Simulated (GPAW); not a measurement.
# Al (Im-3m) in GPAW: further runs

One crystal, Al, is run at these levels: PBEsol; tasks: relaxation of cell and atoms.

Everything below comes from runs of GPAW 26.7.0. Logs are shortened: lines on timing, memory, paths and dates and some standing lists are left out, and cuts for length are marked. The log counts tension as positive stress, the text compression.

### 1 The crystal as given

The structure is cubic, space group Im-3m (No. 229). The conventional cell has a = 3.182 Å, b = 3.182 Å, c = 3.182 Å, α = 90.00°, β = 90.00°, γ = 90.00°. Al (site symmetry m-3m) is surrounded by 8 Al at 2.76 Å.

This isn't the form of Al at room conditions, which is fcc.

### 2 Relaxation of cell and atoms, PBEsol, target pressure 20 GPa, at which the enthalpy is minimised

Contents of run.py:

```python
from ase import Atoms
from ase.filters import FrechetCellFilter
from ase.io import write
from ase.optimize import BFGS
from ase.units import GPa
from gpaw import GPAW, PW, setup_paths

setup_paths.insert(0, '.')

atoms = Atoms(['Al'],
              cell=[[-1.59121869, 1.59121869, 1.59121869],
                    [1.59121869, -1.59121869, 1.59121869],
                    [1.59121869, 1.59121869, -1.59121869]],
              scaled_positions=[[0.0, 0.0, 0.0]],
              pbc=True)

calc = GPAW(mode=PW(600),
            xc='PBEsol',
            kpts={'size': (12, 12, 12), 'gamma': True},
            occupations={'name': 'fermi-dirac', 'width': 0.05},
            nbands=7,
            convergence={'density': 1e-05, 'forces': 0.0001},
            maxiter=150,
            txt='gpaw.txt')
atoms.calc = calc
opt = BFGS(FrechetCellFilter(atoms, scalar_pressure=20 * GPa), trajectory='relax.traj', logfile='-')
done = opt.run(fmax=0.02, steps=60)
calc.write('gs.gpw')
write('result.traj', atoms)
print('Converged:', done)
print('Cell:', atoms.cell.cellpar().round(4))
print('Volume:', round(atoms.get_volume(), 4))
print(atoms.get_scaled_positions().round(5))
```

Potentials or basis: PAW data sets generated in the run's folder for this functional, pw.

On the command line:

```bash
$ gpaw-setup -f PBEsol Al
$ OMP_NUM_THREADS=1 python run.py
```

gpaw.txt:

```text
__  _  _
 | _ |_)|_||  |
 |__||  | ||/\| - 26.7.0

Input parameters:
  mode=PW(ecut=600.0),
  convergence={'density': 1e-05, 'forces': 0.0001},
  kpts=MonkhorstPack(size=(12, 12, 12), gamma=True),
  maxiter=150,
  nbands=7,
  occupations=Occupations(name='fermi-dirac', width=0.05),
  xc=XC(name='PBEsol')

Diagonalizing LCAO Hamiltonian
Converting LCAO to pw mode

       Al

Atoms  # Å, Bohr magnetons
|   | symbol |        x |        y |        z |    initial magnetic moments |
|---|--------|----------|----------|----------|-----------------------------|
| 0 |     Al | 0.000000 | 0.000000 | 0.000000 | ( 0.0000,  0.0000,  0.0000) |

Unit cell  # Å
| periodic |         x |         y |         z |  lengths |     angles |
|----------|-----------|-----------|-----------|----------|------------|
|      yes | -1.591219 |  1.591219 |  1.591219 | 2.756072 | 109.471221 |
|      yes |  1.591219 | -1.591219 |  1.591219 | 2.756072 | 109.471221 |
|      yes |  1.591219 |  1.591219 | -1.591219 | 2.756072 | 109.471221 |

Number of symmetries: 48
Symmetry operations  # r_c * U_cc + t_c -> r_c
|    | kind |            matrix            |
|----|------|------------------------------|
|  0 |  σ   |  1, 1, 1,  0, 0,-1,  0,-1, 0 |
|  1 |  C4  |  1, 1, 1,  0, 0,-1, -1, 0, 0 |
|  2 |  C2  |  1, 1, 1,  0,-1, 0,  0, 0,-1 |
|  3 |  S6  |  1, 1, 1,  0,-1, 0, -1, 0, 0 |
|  4 |  S6  |  1, 1, 1, -1, 0, 0,  0, 0,-1 |
|  5 |  C4  |  1, 1, 1, -1, 0, 0,  0,-1, 0 |
|  6 |  E   |  1, 0, 0,  0, 1, 0,  0, 0, 1 |
|  7 |  σ   |  1, 0, 0,  0, 1, 0, -1,-1,-1 |
|  8 |  σ   |  1, 0, 0,  0, 0, 1,  0, 1, 0 |
[... 148 lines left out ...]
SCF iterations
|iter     | |      energy | eigst |  dens |force |
|---------|-|-------------|-------|-------|------|
|iter:   1| |   -3.983474 | -0.21 |       |      |
|iter:   2| |   -3.983153 | -3.38 | -1.00 |      |
|iter:   3| |   -3.978351 | -3.18 | -1.02 |      |
|iter:   4| |   -3.978569 | -3.89 | -1.60 |      |
|iter:   5| |   -3.978591c| -5.90 | -2.83 |      |
|iter:   6| |   -3.978595c| -6.48 | -3.24 |      |
|iter:   7| |   -3.978595c| -8.53c| -4.77 |      |
|iter:   8| |   -3.978595c| -9.21c| -5.24c|      |
|iter:   9| |   -3.978595c| -9.92c| -6.83c|-24.25c|

Converged in 9 steps
Energy contributions relative to reference atoms: (reference = -6590.127727)

Energy contributions:
  Kinetic:           5.407279
  Coulomb:          -3.153784
  Zero:             -0.007957
  External:          0.000000
  Xc:               -6.222073
  Entropy:          -0.004121
  Spinorbit:         0.000000
  ----------------------------
  Free energy:      -3.980655
  Extrapolated:     -3.978595
[... 18 lines left out ...]
Stress tensor  # eV/Ang^3
|         x |         y |         z |
|-----------|-----------|-----------|
| -0.015217 |  0.000000 | -0.000000 |
|  0.000000 | -0.015217 |  0.000000 |
| -0.000000 |  0.000000 | -0.015217 |

Forces  # eV/Ang
|        x |        y |       z |
|----------|----------|---------|
| -0.00000 | -0.00000 | 0.00000 |  # Al   0

Interpolating wave functions to new cell

       Al

Atoms  # Å, Bohr magnetons
|   | symbol |         x |         y |         z |    initial magnetic moments |
|---|--------|-----------|-----------|-----------|-----------------------------|
| 0 |     Al | -0.000000 | -0.000000 | -0.000000 | ( 0.0000,  0.0000,  0.0000) |

Unit cell  # Å
| periodic |         x |         y |         z |  lengths |     angles |
|----------|-----------|-----------|-----------|----------|------------|
|      yes | -1.551566 |  1.551566 |  1.551566 | 2.687391 | 109.471221 |
|      yes |  1.551566 | -1.551566 |  1.551566 | 2.687391 | 109.471221 |
|      yes |  1.551566 |  1.551566 | -1.551566 | 2.687391 | 109.471221 |

Number of symmetries: 48
Symmetry operations  # r_c * U_cc + t_c -> r_c
|    | kind |            matrix            |
|----|------|------------------------------|
|  0 |  σ   |  1, 1, 1,  0, 0,-1,  0,-1, 0 |
|  1 |  C4  |  1, 1, 1,  0, 0,-1, -1, 0, 0 |
|  2 |  C2  |  1, 1, 1,  0,-1, 0,  0, 0,-1 |
|  3 |  S6  |  1, 1, 1,  0,-1, 0, -1, 0, 0 |
|  4 |  S6  |  1, 1, 1, -1, 0, 0,  0, 0,-1 |
|  5 |  C4  |  1, 1, 1, -1, 0, 0,  0,-1, 0 |
|  6 |  E   |  1, 0, 0,  0, 1, 0,  0, 0, 1 |
|  7 |  σ   |  1, 0, 0,  0, 1, 0, -1,-1,-1 |
|  8 |  σ   |  1, 0, 0,  0, 0, 1,  0, 1, 0 |
[... 192 lines left out ...]
Stress tensor  # eV/Ang^3
|         x |         y |         z |
|-----------|-----------|-----------|
| -0.060786 | -0.000000 | -0.000000 |
| -0.000000 | -0.060786 |  0.000000 |
| -0.000000 |  0.000000 | -0.060786 |

Forces  # eV/Ang
|       x |        y |       z |
|---------|----------|---------|
| 0.00000 | -0.00000 | 0.00000 |  # Al   0

Interpolating wave functions to new cell

       Al

Atoms  # Å, Bohr magnetons
|   | symbol |         x |         y |        z |    initial magnetic moments |
|---|--------|-----------|-----------|----------|-----------------------------|
| 0 |     Al | -0.000000 | -0.000000 | 0.000000 | ( 0.0000,  0.0000,  0.0000) |

Unit cell  # Å
| periodic |         x |         y |         z |  lengths |     angles |
|----------|-----------|-----------|-----------|----------|------------|
|      yes | -1.505973 |  1.505973 |  1.505973 | 2.608422 | 109.471221 |
|      yes |  1.505973 | -1.505973 |  1.505973 | 2.608422 | 109.471221 |
|      yes |  1.505973 |  1.505973 | -1.505973 | 2.608422 | 109.471221 |

Number of symmetries: 48
Symmetry operations  # r_c * U_cc + t_c -> r_c
|    | kind |            matrix            |
|----|------|------------------------------|
|  0 |  σ   |  1, 1, 1,  0, 0,-1,  0,-1, 0 |
|  1 |  C4  |  1, 1, 1,  0, 0,-1, -1, 0, 0 |
|  2 |  C2  |  1, 1, 1,  0,-1, 0,  0, 0,-1 |
|  3 |  S6  |  1, 1, 1,  0,-1, 0, -1, 0, 0 |
|  4 |  S6  |  1, 1, 1, -1, 0, 0,  0, 0,-1 |
|  5 |  C4  |  1, 1, 1, -1, 0, 0,  0,-1, 0 |
|  6 |  E   |  1, 0, 0,  0, 1, 0,  0, 0, 1 |
|  7 |  σ   |  1, 0, 0,  0, 1, 0, -1,-1,-1 |
|  8 |  σ   |  1, 0, 0,  0, 0, 1,  0, 1, 0 |
[... 148 lines left out ...]
SCF iterations
|iter     | |      energy | eigst |  dens |force |
|---------|-|-------------|-------|-------|------|
|iter:   1| |   -3.817857 | -1.26 |       |      |
|iter:   2| |   -3.817360 | -5.29 | -1.49 |      |
|iter:   3| |   -3.813322 | -3.80 | -1.51 |      |
|iter:   4| |   -3.813122 | -4.51 | -2.06 |      |
|iter:   5| |   -3.813128c| -6.90 | -3.12 |      |
|iter:   6| |   -3.813129c| -7.71c| -3.52 |      |
|iter:   7| |   -3.813129c|-10.00c| -5.39c|      |
|iter:   8| |   -3.813129c|-10.68c| -5.83c|-26.05c|

Converged in 8 steps
Energy contributions relative to reference atoms: (reference = -6590.127727)

Energy contributions:
  Kinetic:          12.093137
  Coulomb:          -8.092894
  Zero:             -0.013377
  External:          0.000000
  Xc:               -7.798004
  Entropy:          -0.003980
  Spinorbit:         0.000000
  ----------------------------
  Free energy:      -3.815119
  Extrapolated:     -3.813129
[... 18 lines left out ...]
Stress tensor  # eV/Ang^3
|         x |         y |         z |
|-----------|-----------|-----------|
| -0.136071 |  0.000000 |  0.000000 |
|  0.000000 | -0.136071 |  0.000000 |
|  0.000000 |  0.000000 | -0.136071 |

Forces  # eV/Ang
|       x |        y |       z |
|---------|----------|---------|
| 0.00000 | -0.00000 | 0.00000 |  # Al   0

Interpolating wave functions to new cell

       Al

Atoms  # Å, Bohr magnetons
|   | symbol |         x |         y |        z |    initial magnetic moments |
|---|--------|-----------|-----------|----------|-----------------------------|
| 0 |     Al | -0.000000 | -0.000000 | 0.000000 | ( 0.0000,  0.0000,  0.0000) |

Unit cell  # Å
| periodic |         x |         y |         z |  lengths |     angles |
|----------|-----------|-----------|-----------|----------|------------|
|      yes | -1.512198 |  1.512198 |  1.512198 | 2.619203 | 109.471221 |
|      yes |  1.512198 | -1.512198 |  1.512198 | 2.619203 | 109.471221 |
|      yes |  1.512198 |  1.512198 | -1.512198 | 2.619203 | 109.471221 |

Number of symmetries: 48
Symmetry operations  # r_c * U_cc + t_c -> r_c
|    | kind |            matrix            |
|----|------|------------------------------|
|  0 |  σ   |  1, 1, 1,  0, 0,-1,  0,-1, 0 |
|  1 |  C4  |  1, 1, 1,  0, 0,-1, -1, 0, 0 |
|  2 |  C2  |  1, 1, 1,  0,-1, 0,  0, 0,-1 |
|  3 |  S6  |  1, 1, 1,  0,-1, 0, -1, 0, 0 |
|  4 |  S6  |  1, 1, 1, -1, 0, 0,  0, 0,-1 |
|  5 |  C4  |  1, 1, 1, -1, 0, 0,  0,-1, 0 |
|  6 |  E   |  1, 0, 0,  0, 1, 0,  0, 0, 1 |
|  7 |  σ   |  1, 0, 0,  0, 1, 0, -1,-1,-1 |
|  8 |  σ   |  1, 0, 0,  0, 0, 1,  0, 1, 0 |
[... 192 lines left out ...]
Stress tensor  # eV/Ang^3
|         x |         y |         z |
|-----------|-----------|-----------|
| -0.124197 |  0.000000 | -0.000000 |
|  0.000000 | -0.124197 |  0.000000 |
| -0.000000 |  0.000000 | -0.124197 |

Forces  # eV/Ang
|        x |        y |       z |
|----------|----------|---------|
| -0.00000 | -0.00000 | 0.00000 |  # Al   0

# Writing to gs.gpw (mode='')
```

Wall time 8.8 s (1 thread of AMD EPYC 9R45 (Zen 5), shared host); peak memory 0.16 GiB.

Results:

- Free energy: -3.8373 eV
- Relaxed volume: 13.83 Å³/atom
- Relaxed cell: a = 2.619 Å, b = 2.619 Å, c = 2.619 Å, α = 109.47°, β = 109.47°, γ = 109.47°
- Space group after relaxing (to 0.05 Å): Im-3m (No. 229)
- Energy change on relaxing (the enthalpy is what falls): +143.3 meV/atom
- Ionic steps: 4
- Pressure after relaxing: 19.9 GPa
- Band gap on the k mesh: none (metal or under the smearing width)

Step by step:
| step | energy change (eV) | largest force (eV/Å) | pressure (GPa) | volume (Å³) |
| --- | --- | --- | --- | --- |
| 1 | 0.0000 | 0.0000 | 2.44 | 16.12 |
| 2 | 0.0430 | 0.0000 | 9.74 | 14.94 |
| 3 | 0.1655 | 0.0000 | 21.80 | 13.66 |
| 4 | 0.1433 | 0.0000 | 19.90 | 13.83 |

Final structure:
```
CELL_PARAMETERS angstrom
-1.51220 1.51220 1.51220
1.51220 -1.51220 1.51220
1.51220 1.51220 -1.51220
ATOMIC_POSITIONS crystal
Al 0.00000 0.00000 0.00000
```

Caveat: the real-space grid changes only in steps as the cell moves.

(Part 1 of 2 ends here.)
